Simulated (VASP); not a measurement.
ZrO2:

```
Zr O
1.0
     5.26000    0.00000    0.00000
     0.00000    5.06800    0.00000
     0.00000    0.00000    5.07700
Zr O
4 8
Direct
  0.53000 0.73300 0.25000
  0.47000 0.26700 0.75000
  0.03000 0.26700 0.25000
  0.97000 0.73300 0.75000
  0.72900 0.46300 0.50000
  0.27100 0.53700 0.00000
  0.22900 0.53700 0.50000
  0.77100 0.46300 0.00000
  0.86100 0.93200 0.39400
  0.13900 0.06800 0.89400
  0.36100 0.06800 0.39400
  0.63900 0.93200 0.89400
```

Measurements of this composition are mostly on another form, of space group No. 14.

Base run:

```yaml
Program: VASP 6.6.1
Functional: PBE
Potentials_or_basis: VASP PAW PBE potentials, release 64 (Zr_sv, O)
Cutoff: 520 eV
k_mesh: 4 × 4 × 4
Occupations: fermi-dirac, width 0.05 eV
Spin: no spin polarisation
Hubbard_terms: Zr d U = 4 eV
```

Its results: band gap on the k mesh 4.55 eV, indirect (least direct gap 4.71 eV); pressure 16.1 GPa; largest force 0.390 eV/Å.

Problem. The run is repeated on the same cell with these changes: hubbard terms from Zr d U = 4 eV to Zr d U = 3 eV. What comes out?

Solution. Band gap on the k mesh 4.39 eV, indirect (least direct gap 4.52 eV); pressure 13.7 GPa; largest force 0.314 eV/Å.

A k mesh can miss the band edges.

Cost: of two timed runs behind this (PBE+U single point; inputs of 12 atoms), the shorter took 2.6 min of wall time and the longer 3.2 min, on one MPI rank of Intel Xeon 6975P-C (Granite Rapids). Launch command: `mpirun -np 1 vasp_std > vasp.out`. The hosts were shared with other jobs.
